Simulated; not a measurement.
Single points with PBE, PAW, spin-restricted, at the geometries given.

Task: Rank them by pressure, from most stretched to most compressed.
A.
Ba2YOsO6 (420 eV, 7×7×7 mesh on the cell that ran, as a rule the primitive one, fermi-dirac 0.1 eV)
```cif
data_structure
_symmetry_space_group_name_H-M 'Fm-3m'
_symmetry_Int_Tables_number 225
_cell_length_a 8.2399
_cell_length_b 8.2399
_cell_length_c 8.2399
_cell_angle_alpha 90.000
_cell_angle_beta 90.000
_cell_angle_gamma 90.000
_cell_volume 559.45
loop_
_atom_site_label
_atom_site_type_symbol
_atom_site_symmetry_multiplicity
_atom_site_Wyckoff_symbol
_atom_site_fract_x
_atom_site_fract_y
_atom_site_fract_z
_atom_site_occupancy
O1 O 24 e 0.26570 0.00000 0.00000 1
Ba1 Ba 8 c 0.25000 0.75000 0.75000 1
Y1 Y 4 a 0.00000 0.00000 0.00000 1
Os1 Os 4 b 0.50000 0.00000 0.00000 1
```
B.
Ta3Sn (420 eV, 5×5×5 mesh on the cell that ran, as a rule the primitive one, gaussian 0.0126 eV)
Space group Pm-3n (No. 223). a = 5.257 Å, b = 5.257 Å, c = 5.257 Å, α = 90.00°, β = 90.00°, γ = 90.00°
```json
{"atom": "Sn", "site": "2a", "symmetry": "m-3.", "x": "0.0000", "y": "0.0000", "z": "0.0000"}
{"atom": "Ta", "site": "6c", "symmetry": "-4m.2", "x": "0.2500", "y": "0.0000", "z": "0.5000"}
```
C.
CsHg (420 eV, 9×9×9 mesh on the cell that ran, as a rule the primitive one, fermi-dirac 0.1 eV)
Space group Fm-3m (No. 225). a = 6.864 Å, b = 6.864 Å, c = 6.864 Å, α = 90.00°, β = 90.00°, γ = 90.00°
```json
{"atom": "Cs", "site": "4a", "symmetry": "m-3m", "x": "0.0000", "y": "0.0000", "z": "0.0000"}
{"atom": "Hg", "site": "4b", "symmetry": "m-3m", "x": "0.5000", "y": "0.0000", "z": "0.0000"}
```

Result: C (5.1 GPa), B (6.9 GPa), A (10.1 GPa).

Origins: Ta3Sn, a database entry at a rescaled volume; Ba2YOsO6, a known structure type with other elements, at an estimated volume; CsHg, a known structure type with other elements, at an estimated volume. Caveats for one or more cells: many states at the Fermi level without spin polarisation, so a magnetic state may lie lower.

Timing: 3 timed runs behind this (inputs of 2 to 10 atoms) took 18 to 76 s of wall time each, on one thread (processor not recorded). The program was a development build.
